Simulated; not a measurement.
# LaTiNO2 — field gradients at the nuclei

The cell is a Materials Project structure (computed, not necessarily an observed phase).

```cif
data_LaTiNO2
_symmetry_space_group_name_H-M 'P2_1'
_symmetry_Int_Tables_number 4
_cell_length_a 5.5752
_cell_length_b 5.5638
_cell_length_c 8.0691
_cell_angle_alpha 90.000
_cell_angle_beta 90.089
_cell_angle_gamma 90.000
loop_
_atom_site_label
_atom_site_type_symbol
_atom_site_symmetry_multiplicity
_atom_site_Wyckoff_symbol
_atom_site_fract_x
_atom_site_fract_y
_atom_site_fract_z
La1 La 2 a 0.2515 0.5065 0.2420
La2 La 2 a 0.2446 0.5044 0.7577
Ti5 Ti 2 a 0.7354 0.5073 0.0025
Ti6 Ti 2 a 0.7526 0.5037 0.4850
N9 N 2 a 0.4489 0.2963 0.0000
N10 N 2 a 0.7584 0.5007 0.2533
O13 O 2 a 0.5547 0.1965 0.4990
O14 O 2 a 0.9399 0.1794 0.9998
O15 O 2 a 0.0587 0.3092 0.4985
O16 O 2 a 0.7690 0.4959 0.7492
```

One atom of each set is listed.

All values are calculated (DFT, PBE, plane waves and PAW, scalar-relativistic, 420 eV cutoff, Γ-centred 4×4×3 k-points, Fermi–Dirac smearing 0.02 eV), not measured.

V_zz is the principal component of the electric field gradient with the largest magnitude, η = (V_xx − V_yy)/V_zz and C_Q = eQV_zz/h. ν_Q = 3|C_Q|/[2I(2I − 1)].

¹³⁹La: I = 7/2, Q = 206.0 mb; Ti-47: I = 5/2, Q = 302.0 mb; ¹⁴N: I = 1, Q = 20.44 mb; ¹⁷O: I = 5/2, Q = -25.58 mb. Q values from Pyykkö, Mol. Phys. 116, 1328 (2018).

(1) Which values are expected at the nuclei?

Results:

(1) 

| site | atoms | first shell | C_Q (MHz) | η | ν_Q (MHz) |
| --- | --- | --- | --- | --- | --- |
| La1 | 2 | 5 O at 2.42–2.84 Å, 4 N at 2.53–3.04 Å; also 3 O at 3.18–3.20 Å | -70.1 | 0.51 | 5.00 |
| La2 | 2 | 4 O at 2.42–2.65 Å, 3 N at 2.54–2.80 Å; also 1 O at 2.92 Å, 1 N at 3.06 Å | -68.1 | 0.46 | 4.87 |
| Ti5 | 2 | 3 N at 1.91–2.03 Å, 3 O at 2.05–2.15 Å | 9.83 | 0.39 | 1.47 |
| Ti6 | 2 | 1 N at 1.87 Å, 5 O at 2.00–2.13 Å | -36.2 | 0.05 | 5.43 |
| N9 | 2 | 2 Ti at 1.91–1.98 Å, angle 159°; also 4 La at 2.53–3.06 Å | -1.23 | 0.37 | 1.85 |
| N10 | 2 | 2 Ti at 1.87–2.03 Å, angle 175°; also 4 La at 2.75–2.83 Å | -1.48 | 0.02 | 2.22 |
| O13 | 2 | 2 Ti at 2.03–2.04 Å, angle 155°; also 4 La at 2.58–3.21 Å | -1.04 | 0.14 | 0.155 |
| O14 | 2 | 2 Ti at 2.05–2.15 Å, 2 La at 2.42 Å; also 2 La at 3.16–3.18 Å | -0.723 | 0.90 | 0.108 |
| O15 | 2 | 2 Ti at 2.00–2.02 Å, angle 154°; also 4 La at 2.57–3.20 Å | -1.04 | 0.75 | 0.156 |
| O16 | 2 | 2 Ti at 2.05–2.13 Å, angle 172°; also 4 La at 2.65–2.92 Å | -0.142 | 0.78 | 0.021 |

At Ti6 V_zz points along its shortest bond, to N (within 2°). At N9 V_zz points along the line of its two bonds (within 6°). At N10 V_zz points along the shorter of its two bonds, to Ti (within 2°).

Without spin–orbit coupling (the program notes it for La) the gradients can shift by some per cent, and by up to a factor of two, as the program warns.

Hardware: 1 thread of Intel Xeon Platinum 8488C (Sapphire Rapids) (x86_64; 16 cores open to the job, memory cap 2.5 GiB, no GPU), a shared host with a load of 0.2 a core. Wall time 57 s, CPU time 54 s, peak memory 0.81 GiB.
